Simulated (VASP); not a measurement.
# HCl: single point with PBE+D3(BJ)

Crystal: HCl.

```
H Cl
1.0
     0.00000    2.73750    2.73750
     2.79225    0.00000    2.73750
     2.79225    2.73750    0.00000
H Cl
1 1
Direct
  0.00000 0.00000 0.00000
  0.50000 0.50000 0.50000
```

The cell isn't the ideal one: strain +0.0200 x Voigt [1, 0, 0, 0, 0, 0], atoms carried along.

| Property | Result |
| --- | --- |
| Program | VASP 6.6.1 |
| Task | single point |
| Functional | PBE |
| Dispersion | D3(BJ) |
| Potentials or basis | VASP PAW PBE potentials, release 64 (H, Cl) |
| Cutoff | 520 eV |
| k mesh | 16 × 16 × 16 |
| Occupations | gaussian, width 0.15 eV |
| Spin | no spin polarisation |
| Dipole correction | no |
| Further INCAR settings | ALGO = Fast; EDIFF = 1e-07; NBANDS = 11 |

The pressure is -9.7 GPa, the band gap on the k mesh is none (metal or under the smearing width) and the dispersion energy per atom is -0.100 eV.

Stress tensor (GPa, compression positive):
```
 -8.73   0.00   0.00
  0.00 -10.17   0.00
  0.00   0.00 -10.17
```

Levels at points of the mesh, in eV from the Fermi level:
```tsv
k point	band 1	band 2	band 3	band 4	band 5	band 6	band 7	band 8	band 9
(0.00, 0.00, 0.00)	-13.13	-0.27	-0.15	-0.15	-0.12	11.31	12.52	12.66	12.66
(0.50, 0.00, 0.00)	-12.78	-2.96	-0.32	-0.30	2.09	8.06	11.16	11.31	14.28
(0.50, 0.50, 0.00)	-12.68	-1.76	-0.79	-0.70	-0.25	9.58	12.16	14.74	14.74
(0.00, 0.50, 0.50)	-12.71	-1.75	-0.71	-0.71	-0.23	9.65	11.94	14.79	15.01
```

Run time: 76 s on 1 thread of Intel(R) Xeon(R) 6975P-C (Granite Rapids), on a shared host, peak memory 0.27 GiB.

Caveat: pairwise dispersion overbinds metals, which lowers pressure and volume.
